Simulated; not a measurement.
## Which way does MgS + ZnSe ⇌ MgSe + ZnS run?

Plane-wave DFT with scalar-relativistic PAW potentials, cutoff 420 eV, Γ-centred meshes chosen by cell and gap, Gaussian smearing with energies taken to zero width. Every cell was relaxed (cell and atoms) in a run of its own, within the symmetry of its start. Functional: PBE.

Total energies hold large constants for each element; a whole number of eV per atom of each element is taken off below, which cancels in a balanced reaction.

| compound | lowest structure computed | structures tried | V (Å³/atom) | gap on mesh (eV) | E (eV per formula unit, common shift removed) |
| --- | --- | --- | --- | --- | --- |
| MgS | Fm-3m | 3 | 17.88 | 2.76 | -2.7488 |
| ZnSe | F-43m | 2 | 23.54 | 1.15 | -1.5364 |
| MgSe | P6_3mc | 5 | 26.92 | 2.56 | -2.4025 |
| ZnS | F-43m | 11 | 20.15 | 2.02 | -1.7344 |

Task: Work out the reaction energy at 0 K.

Result: ΔE = E(MgSe) + E(ZnS) − E(MgS) − E(ZnSe) = 0.148 eV, or 14 kJ per mole of reaction (37 meV/atom). The left side is lower: Mg takes S and Zn takes Se. All four are computed as solids; where they are solids at ordinary conditions entropy changes little. A lower structure that wasn't tried would shift the value, and mixed crystals may lie lower than either side. This functional puts MgSe lowest in P6_3mc, which isn't its usual phase at room temperature.

Cost: 4 timed runs behind this (PBE cell relaxation; inputs of 2 to 4 atoms) needed 1.4 to 31 s of wall time each, on 1 to 4 threads of various AMD EPYC, Arm Neoverse and Intel Xeon processors. Launch command of the longest: `dft run input.yaml --threads 1 --pin off --max-ram 2560MiB --backend cpu --events-out ev --progress --plain --runs-dir out`. The hosts were shared, so the times are rough. The program was a development build.
